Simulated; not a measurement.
LuIO, relaxation

Launch command:

```bash
dft run input.yaml --threads 2 --pin off --max-ram 2560MiB --backend cpu --events-out ev --progress --plain --runs-dir out
```

input.yaml:

```yaml
crystal:
  lattice:
    - [3.820721, 0.0, 0.0]
    - [0.0, 3.820721, 0.0]
    - [0.0, 0.0, 9.099031]
  atoms:
    - { symbol: Lu, position: [0.75, 0.75, 0.38386] }
    - { symbol: Lu, position: [0.25, 0.25, 0.61614] }
    - { symbol: I, position: [0.25, 0.25, 0.17918] }
    - { symbol: I, position: [0.75, 0.75, 0.82082] }
    - { symbol: O, position: [0.75, 0.25, 0.5] }
    - { symbol: O, position: [0.25, 0.75, 0.5] }
  symmetry: { tolerance: 0.0003 }
kpoints:
  mp_grid: { grid: [8, 8, 4], shift: [0, 0, 0] }
magnetization:
  spin_polarized: false
scf:
  occupations: { method: fermi_dirac }
  lower_state_search: "off"
hamiltonian:
  pseudopotentials: { kind: paw }
  xc: pbe
basis:
  ecutwfc: 420
  fft_grid_basis: typed
relax:
  max_steps: 40
  cell: { p_target: 0.0 }
output:
  forces: true
  stress: true
  eigenvalues: true
  bader: true
  populations: true
  elf: true
  write_potential: true
  volumetric_format: npy
  dos:
    e_range: [-12, 8]
    de: 0.05
    projected: { site_lists: { I: [I], Lu: [Lu], O: [O] } }
  write_density: true
checkpoint:
  read: saved_state
```

Origin of the cell: a database entry, scaled a little.

The smearing width isn't typed, so it takes its default of 0.1 eV.

The saved state is a converged single point of the same cell.

Excerpt of the output:

```
SCF iter   1: F=—  HF=-45636.165892 eV  Δρ=1.60e-3  dr2=6.36e-3
SCF iter   2: F=—  HF=-45636.167946 eV  Δρ=7.45e-4  dr2=9.25e-4
SCF iter   3: F=—  HF=-45636.169041 eV  Δρ=2.98e-4  dr2=7.62e-5
SCF iter   4: F=—  HF=-45636.169101 eV  Δρ=1.44e-4  dr2=2.22e-5
SCF iter   5: F=—  HF=-45636.169129 eV  Δρ=8.69e-5  dr2=9.03e-6
SCF iter   6: F=—  HF=-45636.169133 eV  Δρ=3.51e-5  dr2=2.21e-6
SCF iter   7: F=—  HF=-45636.169137 eV  Δρ=1.77e-5  dr2=4.68e-7
SCF iter   8: F=-45636.169137 eV  HF=-45636.169137 eV  Δρ=5.12e-6  dr2=5.24e-8
relax step   1: F+E_penalty+E_count = -45636.169137 eV  Δ(F+E_penalty+E_count) = +0.000e0 eV  max|allowed force component| = 4.523e-1 eV/Å  Δτ_max = 0.0000 Å  P = +4.469 GPa  Ω = 132.827 Å³ […]
relax step   2: F+E_penalty+E_count = -45636.257134 eV  Δ(F+E_penalty+E_count) = -8.800e-2 eV  max|allowed force component| = 8.441e-2 eV/Å  Δτ_max = 0.0696 Å  P = -0.506 GPa  Ω = 144.641 Å³ […]
relax step   3: F+E_penalty+E_count = -45636.263582 eV  Δ(F+E_penalty+E_count) = -6.448e-3 eV  max|allowed force component| = 3.809e-2 eV/Å  Δτ_max = 0.0287 Å  P = -0.049 GPa  Ω = 144.477 Å³ […]
relax step   4: F+E_penalty+E_count = -45636.263808 eV  Δ(F+E_penalty+E_count) = -2.262e-4 eV  max|allowed force component| = 7.047e-3 eV/Å  Δτ_max = 0.0031 Å  P = +0.029 GPa  Ω = 144.688 Å³ […]
relax step   5: F+E_penalty+E_count = -45636.292421 eV  Δ(F+E_penalty+E_count) = -2.861e-2 eV  max|allowed force component| = 7.313e-3 eV/Å  Δτ_max = 0.0000 Å  P = +0.303 GPa  Ω = 144.688 Å³  stress off target by 4.04e-1 GPa […]
relax step   6: F+E_penalty+E_count = -45636.294066 eV  Δ(F+E_penalty+E_count) = -1.644e-3 eV  max|allowed force component| = 3.098e-2 eV/Å  Δτ_max = 0.0477 Å  P = +0.256 GPa  Ω = 147.263 Å³ […]
relax step   7: F+E_penalty+E_count = -45636.292079 eV  Δ(F+E_penalty+E_count) = +1.986e-3 eV  max|allowed force component| = 8.070e-4 eV/Å  Δτ_max = 0.0400 Å  P = +0.014 GPa  Ω = 149.847 Å³ […]
relax step   8: F+E_penalty+E_count = -45636.291343 eV  Δ(F+E_penalty+E_count) = +7.361e-4 eV  max|allowed force component| = 6.597e-4 eV/Å  Δτ_max = 0.0086 Å  P = +0.003 GPa  Ω = 150.331 Å³ […]
relax step   9: F+E_penalty+E_count = -45636.301712 eV  Δ(F+E_penalty+E_count) = -1.037e-2 eV  max|allowed force component| = 9.002e-4 eV/Å  Δτ_max = 0.0000 Å  P = +0.044 GPa  Ω = 150.331 Å³  stress off target by 1.27e-1 GPa […]
relax step  10: F+E_penalty+E_count = -45636.300246 eV  Δ(F+E_penalty+E_count) = +1.466e-3 eV  max|allowed force component| = 2.217e-3 eV/Å  Δτ_max = 0.0317 Å  P = +0.026 GPa  Ω = 152.142 Å³ […]
relax step  11: F+E_penalty+E_count = -45636.299050 eV  Δ(F+E_penalty+E_count) = +1.196e-3 eV  max|allowed force component| = 1.118e-3 eV/Å  Δτ_max = 0.0156 Å  P = +0.007 GPa  Ω = 153.063 Å³ […]
relax step  12: F+E_penalty+E_count = -45636.303195 eV  Δ(F+E_penalty+E_count) = -4.145e-3 eV  max|allowed force component| = 4.820e-4 eV/Å  Δτ_max = 0.0000 Å  P = +0.015 GPa  Ω = 153.063 Å³  stress off target by 5.11e-2 GPa […]
relax step  13: F+E_penalty+E_count = -45636.301989 eV  Δ(F+E_penalty+E_count) = +1.206e-3 eV  max|allowed force component| = 1.427e-3 eV/Å  Δτ_max = 0.0183 Å  P = +0.008 GPa  Ω = 154.142 Å³ […]
relax step  14: F+E_penalty+E_count = -45636.301598 eV  Δ(F+E_penalty+E_count) = +3.903e-4 eV  max|allowed force component| = 9.636e-4 eV/Å  Δτ_max = 0.0051 Å  P = +0.002 GPa  Ω = 154.438 Å³ […]
relax step  15: F+E_penalty+E_count = -45636.303434 eV  Δ(F+E_penalty+E_count) = -1.836e-3 eV  max|allowed force component| = 9.441e-4 eV/Å  Δτ_max = 0.0000 Å  P = +0.005 GPa  Ω = 154.438 Å³  stress off target by 2.40e-2 GPa […]
SCF 15 converged in 8 iterations: F = -45636.303434 eV  dr2 = 1.08e-11
basis re-selected at this cell: Δ(F+E_penalty+E_count) = -1.836e-3 eV, ΔP = +0.003 GPa vs the last step (what re-selecting the basis moved, of the pressure what is left beyond the Pulay corre […]
SCF converged after 8 iterations
Free energy (F): -45636.303434 eV
Harris-Foulkes:  -45636.303434 eV  (|F-HF|=0.00e0)
Internal energy: -45636.303434 eV  (E = F + TS)
E sigma→0 (E₀):  -45636.303434 eV
Entropy (-TS):   -0.000000 eV (-0.000 meV/atom)
Fermi energy:    9.525807 eV
--- Per-component energies (eV) ---
  E_band       = -918.810288
  E_kinetic    = 1566.279606
  E_local      = -27979.830267  (includes V_loc(G=0)·N_el)
  E_nonlocal   = 1068.049225
  E_hartree    = 12794.759930
  E_xc         = -842.580422
  E_vxc        = -965.473832  (∫ρ·V_xc dr)
  E_paw        = -24696.727761  (= ΣΔE_a)
  E_vpaw       = -197.360054  (= ΣTr[D̂ρ^β])
  E_aug_tail   = 0.004927  (compensation charges beyond the density's cutoff)
  E_ewald      = -7546.258672
  E_smearing   = -0.000000  (= −TS)
  Σ components = -45636.303434   (vs F -45636.303434, Δ=0.00e0)
--- Forces (eV/Å), atoms counted from 1 ---
  atom   1  Lu    -0.000000     0.000000     0.000412
  atom   2  Lu     0.000000     0.000000    -0.000412
  atom   3  I     -0.000000     0.000000    -0.000944
  atom   4  I      0.000000     0.000000     0.000944
  atom   5  O      0.000000     0.000000    -0.000000
  atom   6  O     -0.000000     0.000000     0.000000
  max |Σ_I F_I| component: 0.00e0 eV/Å
--- Stress (GPa, compression-positive) ---
       -0.004102       0.000000      -0.000000
        0.000000      -0.004102       0.000000
       -0.000000       0.000000       0.023985
  P = ⅓ Tr σ = 0.0053 GPa (0.053 kbar)
--- Relaxed structure (11 steps of the walk, 11 accepted, 4 SCFs on fresh bases) ---
  F+E_penalty+E_count = -45636.303434 eV   max|allowed force component| = 9.441e-4 eV/Å   (the final SCF, on the basis selected at the relaxed cell)
  cell:  # Å, volume = 154.4380 Å³
    - [3.879939, 0.0, 0.0]
    - [0.0, 3.879939, 0.0]
    - [0.0, 0.0, 10.258983]
  atoms:
    - { symbol: Lu, position: [0.750000, 0.750000, 0.395661] }
    - { symbol: Lu, position: [0.25, 0.25, 0.604339] }
    - { symbol: I, position: [0.25, 0.25, 0.208616] }
    - { symbol: I, position: [0.750000, 0.750000, 0.791384] }
    - { symbol: O, position: [0.750000, 0.25, 0.500000] }
    - { symbol: O, position: [0.25, 0.750000, 0.500000] }
--- Löwdin populations: 6 sites ---
  site symbol       q [e]
     0     Lu     24.1115
     1     Lu     24.1115
     2      I     17.1749
     3      I     17.1749
     4      O      6.6263
     5      O      6.6263
  spilling = 0.001818 (of n_electrons = 96.000000)
--- Bader charges: 6 sites ---
  site symbol  charge [e]  shift [e]
     0     Lu      2.0683     0.0014
     1     Lu      2.0683     0.0014
     2      I     -0.6904     0.0000
     3      I     -0.6904     0.0000
     4      O     -1.3779     0.0014
     5      O     -1.3779     0.0014
  estimated error of the sums over rays = 2.7e-4 e
```

The starting structure.

Space group P4/nmm (No. 129); the run's cell has a = 3.821 Å, b = 3.821 Å, c = 9.099 Å, α = 90.00°, β = 90.00°, γ = 90.00°. Shortest distances: Lu–O 2.18 Å, O–O 2.70 Å, I–Lu 3.28 Å, Lu–Lu 3.43 Å, I–O 3.49 Å.

The relaxed structure.

Space group P4/nmm (No. 129); the run's cell has a = 3.880 Å, b = 3.880 Å, c = 10.259 Å, α = 90.00°, β = 90.00°, γ = 90.00°. Shortest distances: Lu–O 2.22 Å, O–O 2.74 Å, I–Lu 3.35 Å, Lu–Lu 3.48 Å, I–O 3.56 Å.

| Quantity | Value |
| --- | --- |
| Free energy lowered by | 22.4 meV/atom |
| Volume change | 16.27 % |
| Final pressure | 0.01 GPa |
| Relaxation steps listed | 15 |
| Formation energy (elements under the same functional, gases as molecules, uncorrected) | -2.616 eV/atom |

Caveats: no dispersion correction, so spacings can come out too large where layers or molecules are weakly bound; no spin-orbit coupling, though heavy elements are present; the relaxation held the start's symmetry, so the end may be a saddle point.

The run took 2.1 min on 2 threads of AMD EPYC 9R45 96-Core Processor (Zen 5) (shared host), peak memory 0.7 GiB, from a saved density.
